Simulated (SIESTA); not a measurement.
# Ga2CoS4 (I-4) in SIESTA: reference runs

Reference runs on Ga2CoS4: the cell as given and a disturbed copy.

Program: SIESTA 5.4.2. These are calculated values, not measurements. Logs are shortened: lines on timing, memory, paths and dates and some standing lists are left out, and cuts for length are marked.

**1. The structure**

It takes space group I-4 (No. 82, tetragonal). The conventional cell has a = 5.292 Å, b = 5.292 Å, c = 10.514 Å, α = 90.00°, β = 90.00°, γ = 90.00°. Around Ga (site symmetry -4) lie 4 S at 2.31 Å. Around Ga (site symmetry -4) lie 4 S at 2.32 Å. Co (site symmetry -4) has 4 S at 2.27 Å as nearest neighbours. S (site symmetry 1) has 1 Co at 2.27 Å and 2 Ga at 2.31 to 2.32 Å as nearest neighbours.

The cell comes from a database or a generator and needn't be the stable form of this composition.

**2. Single point, PBE, collinear spin, ferromagnetic start**

The input, Ga2CoS4.fdf:

```
SystemName                      Ga2CoS4
SystemLabel                     Ga2CoS4
NumberOfSpecies                 3
NumberOfAtoms                   7
%block ChemicalSpeciesLabel
  1  31 Ga
  2  27 Co
  3  16 S
%endblock ChemicalSpeciesLabel

LatticeConstant                 1.0 Ang
%block LatticeVectors
    -2.6459940000     2.6459940000     5.2568550000
     2.6459940000    -2.6459940000     5.2568550000
     2.6459940000     2.6459940000    -5.2568550000
%endblock LatticeVectors
AtomicCoordinatesFormat         Ang
%block AtomicCoordinatesAndAtomicSpecies
     2.6459940000     0.0000000000     2.6284275000  1
     0.0000000000     0.0000000000     5.2568550000  1
     0.0000000000     0.0000000000     0.0000000000  2
    -1.3129580988     1.3736624931     3.9240740381  3
     1.2723315069     1.3330359012     1.3327809619  3
     1.3736624931     1.3129580988     6.5896359619  3
     3.9589520988     1.2723315069    -1.3327809619  3
%endblock AtomicCoordinatesAndAtomicSpecies

%block kgrid.MonkhorstPack
    7   0   0  0.0
    0   7   0  0.0
    0   0   7  0.0
%endblock kgrid.MonkhorstPack
XC.Functional                   GGA
XC.Authors                      PBE
PAO.BasisSize                   DZP
PAO.EnergyShift                 0.003 Ry
Mesh.Cutoff                     800 Ry
Spin                            polarized
%block DM.InitSpin
    1   0.000
    2   0.000
    3   2.000
    4   0.000
    5   0.000
    6   0.000
    7   0.000
%endblock DM.InitSpin
OccupationFunction              FD
ElectronicTemperature           0.05 eV
MaxSCFIterations                200
SCF.MustConverge                false
SCF.Mixer.Method                Pulay
SCF.Mixer.Weight                0.1
SCF.Mixer.History               10
SCF.DM.Tolerance                5.0e-05
SCF.H.Tolerance                 1.0e-03 eV
WriteForces                     true
Charge.Mulliken                 end
Charge.Hirshfeld                end
Charge.Voronoi                  end
SaveRho                         true
SaveElectrostaticPotential      true
%block PAO.Basis
  Ga 4
  n=4 0 2
    6.575 0.000
  n=4 1 2
    9.448 0.000
  n=3 2 2
    3.582 0.000
  n=4 2 1
    9.448
  Co 5
  n=3 0 2
    2.527 0.000
  n=4 0 2
    7.356 0.000
  n=3 1 2
    2.822 0.000
  n=4 1 1
    7.356
  n=3 2 2
    4.649 0.000
%endblock PAO.Basis
```

Potentials or basis: PseudoDojo 0.4 standard (PBE files), DZP (energy shift 0.003 Ry; two zetas on semicore shells).

Run with:

```console
> siesta < Ga2CoS4.fdf > Ga2CoS4.out 2>&1
```

Ga2CoS4.out:

```text
Version         : 5.4.2

[... 6 lines left out ...]
 NOTE: Please see the manual for full details and compatibility measures.

reinit: Reading from standard input
reinit: Dumping input in INPUT_TMP.48920
************************** Dump of input data file ****************************
SystemName                      Ga2CoS4
SystemLabel                     Ga2CoS4
NumberOfSpecies                 3
NumberOfAtoms                   7
%block ChemicalSpeciesLabel
  1  31 Ga
  2  27 Co
  3  16 S
%endblock ChemicalSpeciesLabel
LatticeConstant                 1.0 Ang
%block LatticeVectors
    -2.6459940000     2.6459940000     5.2568550000
     2.6459940000    -2.6459940000     5.2568550000
     2.6459940000     2.6459940000    -5.2568550000
%endblock LatticeVectors
AtomicCoordinatesFormat         Ang
%block AtomicCoordinatesAndAtomicSpecies
     2.6459940000     0.0000000000     2.6284275000  1
     0.0000000000     0.0000000000     5.2568550000  1
     0.0000000000     0.0000000000     0.0000000000  2
    -1.3129580988     1.3736624931     3.9240740381  3
     1.2723315069     1.3330359012     1.3327809619  3
     1.3736624931     1.3129580988     6.5896359619  3
     3.9589520988     1.2723315069    -1.3327809619  3
%endblock AtomicCoordinatesAndAtomicSpecies
%block kgrid.MonkhorstPack
    7   0   0  0.0
    0   7   0  0.0
    0   0   7  0.0
%endblock kgrid.MonkhorstPack
XC.Functional                   GGA
XC.Authors                      PBE
PAO.BasisSize                   DZP
PAO.EnergyShift                 0.003 Ry
Mesh.Cutoff                     800 Ry
Spin                            polarized
%block DM.InitSpin
    1   0.000
    2   0.000
    3   2.000
    4   0.000
    5   0.000
    6   0.000
    7   0.000
%endblock DM.InitSpin
OccupationFunction              FD
ElectronicTemperature           0.05 eV
MaxSCFIterations                200
SCF.MustConverge                false
SCF.Mixer.Method                Pulay
SCF.Mixer.Weight                0.1
SCF.Mixer.History               10
SCF.DM.Tolerance                5.0e-05
SCF.H.Tolerance                 1.0e-03 eV
WriteForces                     true
Charge.Mulliken                 end
Charge.Hirshfeld                end
Charge.Voronoi                  end
SaveRho                         true
SaveElectrostaticPotential      true
%block PAO.Basis
  Ga 4
  n=4 0 2
    6.575 0.000
  n=4 1 2
    9.448 0.000
  n=3 2 2
    3.582 0.000
  n=4 2 1
    9.448
  Co 5
  n=3 0 2
    2.527 0.000
  n=4 0 2
    7.356 0.000
  n=3 1 2
    2.822 0.000
  n=4 1 1
    7.356
[... 927 lines left out ...]
siesta:    -0.000026   -0.003702    0.000024
siesta:     0.000026    0.000024   -0.003462

siesta: Cell volume =        147.218944 Ang**3

siesta: Pressure (static):
siesta:                Solid            Molecule  Units
siesta:           0.00003945          0.00003888  Ry/Bohr**3
siesta:           0.00362236          0.00356942  eV/Ang**3
siesta:           5.80365757          5.71883734  kBar

Basis Enthalpy Calculation:
    Basis Pressure for species 1(Ga) :      0.2000000 GPa
    Basis Pressure for species 2(Co) :      0.2000000 GPa
    Basis Pressure for species 3(S) :      0.2000000 GPa

    Orbital volume contribution        =           6.850406 eV
    (Free)E + p_basis*V_orbitals       =       -9522.474205 eV
    (Free)Eharris+ p_basis*V_orbitals  =       -9522.474205 eV

mulliken: Atomic and Orbital Populations:

mulliken: Spin UP

Species: Ga
Atom  Qatom  Qorb
               4s      4s      4py     4pz     4px     4py     4pz     4px
               3dxy    3dyz    3dz2    3dxz    3dx2-y2 3dxy    3dyz    3dz2
               3dxz    3dx2-y2 4dxy    4dyz    4dz2    4dxz    4dx2-y2
   1  6.366   0.341   0.169   0.135   0.051   0.135   0.130   0.184   0.130
              0.984   0.983   0.985   0.983   0.985   0.019   0.019   0.018

              0.019   0.016   0.025  -0.017   0.038  -0.017   0.051
   2  6.409   0.357   0.162   0.087   0.106   0.087   0.166   0.142   0.166
              0.984   0.983   0.986   0.983   0.984   0.019   0.020   0.017

              0.020   0.018   0.015  -0.001   0.049  -0.001   0.062

Species: Co
Atom  Qatom  Qorb
               3s      3s      4s      4s      3py     3pz     3px     3py
               3pz     3px     4py     4pz     4px     3dxy    3dyz    3dz2
               3dxz    3dx2-y2 3dxy    3dyz    3dz2    3dxz    3dx2-y2
   3  9.555   0.978   0.014  -0.073   0.136   0.993   0.993   0.993   0.014
              0.013   0.014   0.218   0.208   0.218   0.984   0.984   1.017

              0.984   1.018  -0.017  -0.014  -0.056  -0.014  -0.050

Species: S
Atom  Qatom  Qorb
               3s      3s      3py     3pz     3px     3py     3pz     3px
               3Pdxy   3Pdyz   3Pdz2   3Pdxz   3Pdx2-y2
   4  3.168   0.896   0.018   0.613   0.628   0.640   0.101   0.100   0.094
              0.019   0.019   0.012   0.016   0.013
   5  3.168   0.896   0.018   0.640   0.628   0.613   0.094   0.100   0.101
              0.019   0.016   0.012   0.019   0.013
   6  3.168   0.896   0.018   0.640   0.628   0.613   0.094   0.100   0.101
              0.019   0.016   0.012   0.019   0.013
   7  3.168   0.896   0.018   0.613   0.628   0.640   0.101   0.100   0.094
              0.019   0.019   0.012   0.016   0.013

mulliken: Qtot =       35.000

mulliken: Spin DOWN

Species: Ga
Atom  Qatom  Qorb
               4s      4s      4py     4pz     4px     4py     4pz     4px
               3dxy    3dyz    3dz2    3dxz    3dx2-y2 3dxy    3dyz    3dz2
               3dxz    3dx2-y2 4dxy    4dyz    4dz2    4dxz    4dx2-y2
   1  6.362   0.340   0.169   0.134   0.063   0.134   0.130   0.178   0.130
              0.984   0.983   0.985   0.983   0.986   0.018   0.018   0.017

              0.018   0.016   0.024  -0.018   0.038  -0.018   0.050
   2  6.384   0.349   0.164   0.093   0.090   0.093   0.162   0.144   0.162
              0.984   0.982   0.986   0.982   0.984   0.019   0.019   0.017

              0.019   0.018   0.013  -0.002   0.046  -0.002   0.063

Species: Co
Atom  Qatom  Qorb
               3s      3s      4s      4s      3py     3pz     3px     3py
               3pz     3px     4py     4pz     4px     3dxy    3dyz    3dz2
               3dxz    3dx2-y2 3dxy    3dyz    3dz2    3dxz    3dx2-y2
   3  7.208   0.965   0.018  -0.054   0.114   0.989   0.990   0.989   0.018
              0.018   0.018   0.171   0.154   0.171   0.399   0.314   1.040

              0.314   0.982  -0.065  -0.055  -0.117  -0.055  -0.109

Species: S
Atom  Qatom  Qorb
               3s      3s      3py     3pz     3px     3py     3pz     3px
               3Pdxy   3Pdyz   3Pdz2   3Pdxz   3Pdx2-y2
   4  3.011   0.891   0.017   0.578   0.583   0.593   0.100   0.095   0.085
              0.017   0.017   0.010   0.015   0.010
   5  3.011   0.891   0.017   0.593   0.583   0.578   0.085   0.095   0.100
              0.017   0.015   0.010   0.017   0.010
   6  3.011   0.891   0.017   0.593   0.583   0.578   0.085   0.095   0.100
              0.017   0.015   0.010   0.017   0.010
   7  3.011   0.891   0.017   0.578   0.583   0.593   0.100   0.095   0.085
              0.017   0.017   0.010   0.015   0.010

mulliken: Qtot =       32.000

Mulliken Atomic Populations:
Atom #   charge [q] valence [e]      Sz [e]  Species
     1     0.271179   12.728821    0.003851  Ga
     2     0.207118   12.792882    0.024617  Ga
     3     0.236769   16.763231    2.346336  Co
     4    -0.178781    6.178781    0.156291  S
     5    -0.178759    6.178759    0.156293  S
     6    -0.178772    6.178772    0.156298  S
     7    -0.178754    6.178754    0.156299  S
 Total    -0.000000                2.999985

Hirshfeld Atomic Populations:
Atom #   charge [q] valence [e]      Sz [e]  Species
     1     0.224147   12.775853    0.051419  Ga
     2     0.233132   12.766868    0.059268  Ga
     3     0.193944   16.806056    2.237946  Co
     4    -0.162811    6.162811    0.162834  S
     5    -0.162805    6.162805    0.162836  S
     6    -0.162809    6.162809    0.162839  S
     7    -0.162803    6.162803    0.162842  S
 Total    -0.000004                2.999985

Voronoi Atomic Populations:
Atom #   charge [q] valence [e]      Sz [e]  Species
     1     0.265792   12.734208    0.030947  Ga
     2     0.276562   12.723438    0.040881  Ga
     3     0.246711   16.753289    2.292784  Co
     4    -0.197350    6.197350    0.158827  S
     5    -0.197249    6.197249    0.158886  S
     6    -0.197183    6.197183    0.158825  S
     7    -0.197286    6.197286    0.158834  S
 Total    -0.000004                2.999985

Job completed
```

It took 8.2 min on 1 thread of Arm Neoverse V1, shared host; peak memory 0.82 GiB.

What came out:

```yaml
Free_energy: -9529.3246 eV
Pressure: 0.6 GPa
Largest_force: 0.215 eV/Å
Band_gap_on_the_k_mesh: 0.48 eV, indirect (least direct gap 0.58 eV)
Net_moment: 3.00 μB per cell
Site_moments: Ga +0.00, +0.02; Co +2.35; S +0.16 μB
Hirshfeld_charges: Ga +0.22, +0.23; Co +0.19; S -0.16 e
Voronoi_charges: Ga +0.27, +0.28; Co +0.25; S -0.20 e
```

Forces in eV/Å, atoms in the order of the input:
```
Ga   0.000  0.000  0.000
Ga   0.000  0.000  0.000
Co   0.000  0.000  0.000
S    0.082  0.184 -0.077
S   -0.184  0.082  0.077
S    0.184 -0.081  0.077
S   -0.081 -0.184 -0.077
```

Levels at points of the mesh, in eV from the valence-band top:
Spin up:
| k point | band 33 | band 34 | band 35 | band 36 | band 37 | band 38 |
| --- | --- | --- | --- | --- | --- | --- |
| (0.00, 0.00, 0.00) | -0.22 | -0.22 | -0.22 | 1.97 | 2.83 | 3.15 |
Spin down:
```
           k point  band 30  band 31  band 32  band 33  band 34  band 35
(0.00, 0.00, 0.00)    -1.48    -0.86    -0.20     0.96     1.15     1.15
```

Caveat: Mulliken charges of long-ranged orbitals can have an unphysical sign; short orbitals over semicore shells can move pressures by several GPa; an odd mesh through Γ misses points on the zone boundary, where band edges often lie; the basis of atomic orbitals isn't converged, which shifts pressures, moduli and gaps; a cell with one magnetic atom can't hold antiferromagnetic order, which such compounds often take.

**3. Single point, PBE, collinear spin, ferromagnetic start (atoms moved at random, drawn with an rms of 0.05 Å)**

Changes to Ga2CoS4.fdf since step 2:

```diff
@@ -18,9 +18,9 @@
 %block AtomicCoordinatesAndAtomicSpecies
-     2.6459940000     0.0000000000     2.6284275000  1
-     0.0000000000     0.0000000000     5.2568550000  1
-     0.0000000000     0.0000000000     0.0000000000  2
-    -1.3129580988     1.3736624931     3.9240740381  3
-     1.2723315069     1.3330359012     1.3327809619  3
-     1.3736624931     1.3129580988     6.5896359619  3
-     3.9589520988     1.2723315069    -1.3327809619  3
+     2.6501058747    -0.0116741255     2.6043511041  1
+     0.0028576735    -0.0093244829     5.2481391344  1
+    -0.0120525027     0.0240811914    -0.0006255657  2
+    -1.3368593626     1.4256377533     3.9283373475  3
+     1.2162576020     1.2777452106     1.3357458281  3
+     1.3568498472     1.3310196538     6.6045444026  3
+     3.9633312188     1.2475676490    -1.3513639443  3
 %endblock AtomicCoordinatesAndAtomicSpecies
@@ -58,6 +58,2 @@
 Charge.Mulliken                 end
-Charge.Hirshfeld                end
-Charge.Voronoi                  end
-SaveRho                         true
-SaveElectrostaticPotential      true
 %block PAO.Basis
```

Potentials or basis: PseudoDojo 0.4 standard (PBE files), DZP (energy shift 0.003 Ry; two zetas on semicore shells).

Run with:

```console
> siesta < Ga2CoS4.fdf > Ga2CoS4.out 2>&1
```

It took 8 min on 1 thread of Arm Neoverse V1, shared host; peak memory 0.82 GiB.

Results (log left out):

```yaml
Free_energy: -9529.2689 eV
Pressure: 0.4 GPa
Largest_force: 0.808 eV/Å
Band_gap_on_the_k_mesh: 0.44 eV, indirect (least direct gap 0.53 eV)
Net_moment: 3.00 μB per cell
Site_moments: Ga +0.01, +0.03; Co +2.31; S +0.17, +0.18, +0.15, +0.16 μB
```

Forces in eV/Å, atoms in the order of the input:
```
Ga  -0.174  0.335  0.404
Ga  -0.315  0.016  0.031
Co  -0.235 -0.374 -0.049
S    0.170 -0.372 -0.166
S    0.365  0.718  0.059
S    0.435 -0.393 -0.274
S   -0.246  0.069 -0.006
```

Stress tensor (GPa, compression positive):
```
 0.51 -0.65  0.05
-0.65  0.37  0.64
 0.05  0.64  0.45
```

Levels at points of the mesh, in eV from the valence-band top:
Spin up:
```tsv
k point	band 32	band 33	band 34	band 35	band 36	band 37	band 38	band 39
(0.00, 0.00, 0.00)	-1.44	-0.21	-0.18	-0.15	1.80	2.77	3.01	4.66
```
Spin down:
```tsv
k point	band 30	band 31	band 32	band 33	band 34	band 35
(0.00, 0.00, 0.00)	-1.55	-0.96	-0.21	0.93	1.16	1.20
```

Caveat: short orbitals over semicore shells can move pressures by several GPa; an odd mesh through Γ misses points on the zone boundary, where band edges often lie; the basis of atomic orbitals isn't converged, which shifts pressures, moduli and gaps; a cell with one magnetic atom can't hold antiferromagnetic order, which such compounds often take.
